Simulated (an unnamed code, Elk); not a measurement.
**Where the states of Be lie**

```cif
data_structure
_symmetry_space_group_name_H-M 'Im-3m'
_symmetry_Int_Tables_number 229
_cell_length_a 2.5062
_cell_length_b 2.5062
_cell_length_c 2.5062
_cell_angle_alpha 90.000
_cell_angle_beta 90.000
_cell_angle_gamma 90.000
_cell_volume 15.74
loop_
_atom_site_label
_atom_site_type_symbol
_atom_site_symmetry_multiplicity
_atom_site_Wyckoff_symbol
_atom_site_fract_x
_atom_site_fract_y
_atom_site_fract_z
_atom_site_occupancy
Be1 Be 2 a 0.00000 0.00000 0.00000 1
```

The runs use the primitive cell with vectors (-1.253, 1.253, 1.253), (1.253, -1.253, 1.253), (1.253, 1.253, -1.253) Å, to which the k mesh refers.

Symmetry: Im-3m, No. 229, cubic system. The conventional cell has a = 2.506 Å, b = 2.506 Å, c = 2.506 Å, α = 90.00°, β = 90.00°, γ = 90.00°. Be (site symmetry m-3m) is surrounded by 8 Be at 2.17 Å.

The cell is the one relaxed in the Materials Project (mp-20), not relaxed further here; entries there can be hypothetical.

These are results of DFT, PBE, all-electron APW+lo, Dirac cores, scalar-relativistic bands in Elk 11.2.3 with local patches, not measurements.

Numerical set-up: a Γ-centred 18×18×18 k mesh, Fermi–Dirac smearing of 0.0544 eV, R·Kmax = 8 on the mean sphere radius, lmax = 10, no spin polarisation; the unnamed code's LAPW agrees with Elk's plain run of this crystal in finding no gap (where the two part, Elk's levels and gaps are left out).

States per eV and cell, averaged over 0.4 eV, from -12.5 to 6.6 eV, with energies (bin centres) from the Fermi level; empty bins are left out. The partial columns, the largest 4 alone, are parts inside the muffin-tin spheres by angular momentum, or the part between the spheres (interstitial), summed over atoms of an element.

```json
{"E (eV)": "-12.4", "total": "0.01", "interstitial": "0.00", "Be p": "0.00", "Be s": "0.00", "Be d": "0.00"}
{"E (eV)": "-12.0", "total": "0.04", "interstitial": "0.02", "Be p": "0.00", "Be s": "0.02", "Be d": "0.00"}
{"E (eV)": "-11.6", "total": "0.07", "interstitial": "0.04", "Be p": "0.00", "Be s": "0.03", "Be d": "0.00"}
{"E (eV)": "-11.2", "total": "0.09", "interstitial": "0.05", "Be p": "0.00", "Be s": "0.03", "Be d": "0.00"}
{"E (eV)": "-10.8", "total": "0.10", "interstitial": "0.06", "Be p": "0.01", "Be s": "0.03", "Be d": "0.00"}
{"E (eV)": "-10.4", "total": "0.11", "interstitial": "0.07", "Be p": "0.01", "Be s": "0.04", "Be d": "0.00"}
{"E (eV)": "-10.1", "total": "0.13", "interstitial": "0.07", "Be p": "0.01", "Be s": "0.04", "Be d": "0.00"}
{"E (eV)": "-9.7", "total": "0.14", "interstitial": "0.08", "Be p": "0.02", "Be s": "0.04", "Be d": "0.00"}
{"E (eV)": "-9.3", "total": "0.15", "interstitial": "0.08", "Be p": "0.02", "Be s": "0.04", "Be d": "0.00"}
{"E (eV)": "-8.9", "total": "0.16", "interstitial": "0.09", "Be p": "0.03", "Be s": "0.04", "Be d": "0.00"}
{"E (eV)": "-8.5", "total": "0.17", "interstitial": "0.09", "Be p": "0.03", "Be s": "0.04", "Be d": "0.00"}
{"E (eV)": "-8.1", "total": "0.18", "interstitial": "0.10", "Be p": "0.04", "Be s": "0.04", "Be d": "0.00"}
{"E (eV)": "-7.7", "total": "0.19", "interstitial": "0.10", "Be p": "0.04", "Be s": "0.04", "Be d": "0.00"}
{"E (eV)": "-7.4", "total": "0.20", "interstitial": "0.11", "Be p": "0.05", "Be s": "0.04", "Be d": "0.00"}
{"E (eV)": "-7.0", "total": "0.21", "interstitial": "0.12", "Be p": "0.05", "Be s": "0.04", "Be d": "0.00"}
{"E (eV)": "-6.6", "total": "0.22", "interstitial": "0.12", "Be p": "0.06", "Be s": "0.03", "Be d": "0.00"}
{"E (eV)": "-6.2", "total": "0.23", "interstitial": "0.13", "Be p": "0.07", "Be s": "0.03", "Be d": "0.00"}
{"E (eV)": "-5.8", "total": "0.26", "interstitial": "0.14", "Be p": "0.08", "Be s": "0.03", "Be d": "0.00"}
{"E (eV)": "-5.4", "total": "0.30", "interstitial": "0.16", "Be p": "0.10", "Be s": "0.03", "Be d": "0.00"}
{"E (eV)": "-5.0", "total": "0.32", "interstitial": "0.17", "Be p": "0.12", "Be s": "0.02", "Be d": "0.00"}
{"E (eV)": "-4.7", "total": "0.29", "interstitial": "0.16", "Be p": "0.11", "Be s": "0.02", "Be d": "0.00"}
{"E (eV)": "-4.3", "total": "0.27", "interstitial": "0.14", "Be p": "0.10", "Be s": "0.02", "Be d": "0.00"}
{"E (eV)": "-3.9", "total": "0.24", "interstitial": "0.13", "Be p": "0.09", "Be s": "0.01", "Be d": "0.00"}
{"E (eV)": "-3.5", "total": "0.22", "interstitial": "0.12", "Be p": "0.09", "Be s": "0.01", "Be d": "0.00"}
{"E (eV)": "-3.1", "total": "0.19", "interstitial": "0.10", "Be p": "0.08", "Be s": "0.01", "Be d": "0.00"}
{"E (eV)": "-2.7", "total": "0.17", "interstitial": "0.09", "Be p": "0.07", "Be s": "0.01", "Be d": "0.00"}
{"E (eV)": "-2.3", "total": "0.14", "interstitial": "0.07", "Be p": "0.06", "Be s": "0.00", "Be d": "0.00"}
{"E (eV)": "-2.0", "total": "0.11", "interstitial": "0.06", "Be p": "0.04", "Be s": "0.00", "Be d": "0.00"}
{"E (eV)": "-1.6", "total": "0.08", "interstitial": "0.04", "Be p": "0.03", "Be s": "0.00", "Be d": "0.00"}
{"E (eV)": "-1.2", "total": "0.06", "interstitial": "0.03", "Be p": "0.02", "Be s": "0.00", "Be d": "0.00"}
{"E (eV)": "-0.8", "total": "0.05", "interstitial": "0.03", "Be p": "0.02", "Be s": "0.00", "Be d": "0.00"}
{"E (eV)": "-0.4", "total": "0.07", "interstitial": "0.04", "Be p": "0.03", "Be s": "0.00", "Be d": "0.00"}
{"E (eV)": "0.0", "total": "0.11", "interstitial": "0.06", "Be p": "0.04", "Be s": "0.00", "Be d": "0.01"}
{"E (eV)": "0.4", "total": "0.25", "interstitial": "0.13", "Be p": "0.07", "Be s": "0.03", "Be d": "0.01"}
{"E (eV)": "0.7", "total": "0.42", "interstitial": "0.22", "Be p": "0.10", "Be s": "0.07", "Be d": "0.03"}
{"E (eV)": "1.1", "total": "0.38", "interstitial": "0.20", "Be p": "0.10", "Be s": "0.06", "Be d": "0.02"}
{"E (eV)": "1.5", "total": "0.33", "interstitial": "0.17", "Be p": "0.09", "Be s": "0.05", "Be d": "0.02"}
{"E (eV)": "1.9", "total": "0.30", "interstitial": "0.15", "Be p": "0.09", "Be s": "0.04", "Be d": "0.02"}
{"E (eV)": "2.3", "total": "0.27", "interstitial": "0.14", "Be p": "0.09", "Be s": "0.03", "Be d": "0.02"}
{"E (eV)": "2.7", "total": "0.26", "interstitial": "0.13", "Be p": "0.09", "Be s": "0.03", "Be d": "0.02"}
{"E (eV)": "3.1", "total": "0.24", "interstitial": "0.12", "Be p": "0.09", "Be s": "0.02", "Be d": "0.01"}
{"E (eV)": "3.4", "total": "0.23", "interstitial": "0.11", "Be p": "0.09", "Be s": "0.02", "Be d": "0.01"}
{"E (eV)": "3.8", "total": "0.22", "interstitial": "0.11", "Be p": "0.08", "Be s": "0.02", "Be d": "0.01"}
{"E (eV)": "4.2", "total": "0.24", "interstitial": "0.11", "Be p": "0.09", "Be s": "0.02", "Be d": "0.01"}
{"E (eV)": "4.6", "total": "0.26", "interstitial": "0.12", "Be p": "0.10", "Be s": "0.02", "Be d": "0.01"}
{"E (eV)": "5.0", "total": "0.28", "interstitial": "0.13", "Be p": "0.11", "Be s": "0.03", "Be d": "0.01"}
{"E (eV)": "5.4", "total": "0.33", "interstitial": "0.15", "Be p": "0.12", "Be s": "0.04", "Be d": "0.02"}
{"E (eV)": "5.8", "total": "0.37", "interstitial": "0.16", "Be p": "0.12", "Be s": "0.06", "Be d": "0.02"}
{"E (eV)": "6.1", "total": "0.37", "interstitial": "0.16", "Be p": "0.12", "Be s": "0.06", "Be d": "0.02"}
{"E (eV)": "6.5", "total": "0.35", "interstitial": "0.15", "Be p": "0.12", "Be s": "0.05", "Be d": "0.02"}
```

Problem. Which of the resolved shells contributes most within 0.3 eV of the Fermi level?

Solution. Be p, with 36 % of all states there; Be s follows with 6 %.

Wall time of the runs: unnamed code, 6.2 s on one thread of Arm Neoverse V2. The hosts were shared, so the times are rough. The unnamed code was a development build.
